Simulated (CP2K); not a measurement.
# AgI under changes of volume

One of the cells (33.902 Å³/atom); the others are scaled copies at fixed shape and fractional positions:

```
I Ag
1.0
     4.57710    0.00000    0.00000
     2.28855    3.96389    0.00000
     2.28855    1.32130    3.73719
I Ag
1 1
Cartesian
  6.8657 3.9639 2.8029
  0.0000 0.0000 0.0000
```

Measurements of this composition are mostly on another form, of space group No. 229.

| Item | Value |
| --- | --- |
| Program | CP2K 2026.2 |
| Functional | LDA |
| Potentials or basis | GTH_POTENTIALS I GTH-PADE-q7, Ag GTH-PADE-q11; TZVP-MOLOPT-PBE-GTH basis |
| Density cutoff | 6123 eV |
| k mesh | 7 × 7 × 7 |
| Occupations | fermi-dirac, width 0.01 eV |
| Spin | no spin polarisation |

```tsv
volume (Å³/atom)	energy over the lowest point (meV/atom)	pressure (GPa)	gap on the mesh (eV)
31.868	2.76	1.1	1.09
32.546	0.00	0.2	1.08
33.224	?	?	?
33.902	5.08	-1.3	1.07
34.580	12.08	-2.0	1.07
35.258	21.56	-2.5	1.06
35.936	33.21	-3.0	1.06
```

Q: What does the run at 33.224 Å³/atom give?

A: Energy over the lowest point 0.93 meV/atom; pressure -0.6 GPa; gap on the mesh 1.08 eV.

Worked out: A Birch-Murnaghan fit of order 3 (a polynomial in V^(-2/3)) to the other rows has its minimum at 32.70 Å³/atom with B0 = V·E''(V) = 41 GPa and B' = 5.3. It gives 0.92 meV/atom at 33.224 Å³/atom, against the run's 0.93, and -dE/dV = -0.6 GPa, against -0.6. A straight line through the other rows of the gap, of slope -0.245 eV per unit of ln V (its deformation potential), gives 1.08 eV, against the run's 1.08.

Energies are extrapolated to zero smearing.

Caveats: spin-orbit coupling is left out, which moves the levels of the heavy elements; the basis of atomic orbitals isn't converged, which shifts pressures, moduli and gaps.

Run times: 7 timed runs behind this (LDA single point; inputs of 2 atoms) took 24 to 31 s of wall time each (median 27 s), on one thread of Arm Neoverse V1. Launch command: `OMP_NUM_THREADS=1 cp2k.psmp -i agi_eos.inp -o agi_eos.out`. The hosts were shared, so the times are rough.
